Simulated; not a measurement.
**AlNi3 under changes of volume**

One of the cells (10.998 Å³/atom); the others are scaled copies at fixed shape and fractional positions:

```
Ni Al
1.0
     0.00000    2.80189    2.80189
     2.80189    0.00000    2.80189
     2.80189    2.80189    0.00000
Ni Al
3 1
Direct
  0.75000 0.75000 0.75000
  0.00000 0.00000 0.00000
  0.25000 0.25000 0.25000
  0.50000 0.50000 0.50000
```

The cell comes from a database or a generator and needn't be the stable form of this composition.

- Program: an electronic-structure code
- Functional: r2SCAN
- Potentials or basis: all-electron LAPW, scalar-relativistic
- Cutoff: 305 eV (chosen from the basis error)
- Basis error allowed: 0.002 eV/atom
- k mesh: 8 × 8 × 8
- Occupations: fermi-dirac, width 0.05 eV
- Spin: collinear spin, ferromagnetic start
- Starting moments: [1.0, 1.0, 1.0, 0.0] μB

| volume (Å³/atom) | energy over the lowest point (meV/atom) | pressure (GPa) |
| --- | --- | --- |
| 10.338 | 27.58 | 14.3 |
| 10.558 | 11.75 | 9.0 |
| 10.778 | ? | ? |
| 10.998 | 0.00 | 0.0 |
| 11.218 | 2.70 | -3.8 |
| 11.438 | 10.32 | -7.1 |
| 11.658 | 22.27 | -10.1 |

What does the run at 10.778 Å³/atom give?

Energy over the lowest point 2.81 meV/atom; pressure 4.3 GPa.

Worked out: A Birch-Murnaghan fit of order 3 (a polynomial in V^(-2/3)) to the other rows has its minimum at 11.00 Å³/atom with B0 = V·E''(V) = 200 GPa and B' = 4.7. It gives 2.80 meV/atom at 10.778 Å³/atom, against the run's 2.81, and -dE/dV = 4.2 GPa, against 4.3.

Energies are extrapolated to zero smearing.

Caveats: the starting moments weren't kept.

Run times: 7 timed runs behind this (r2SCAN single point; inputs of 4 atoms) took 30 to 39 s of wall time each (median 33 s), on 4 threads of Arm Neoverse V2. Launch command: `dft run input.yaml --threads 4 --pin off --max-ram 12288MiB --backend cpu --events-out ev --progress --plain --runs-dir out`. The hosts were shared with other jobs. The program was a development build.
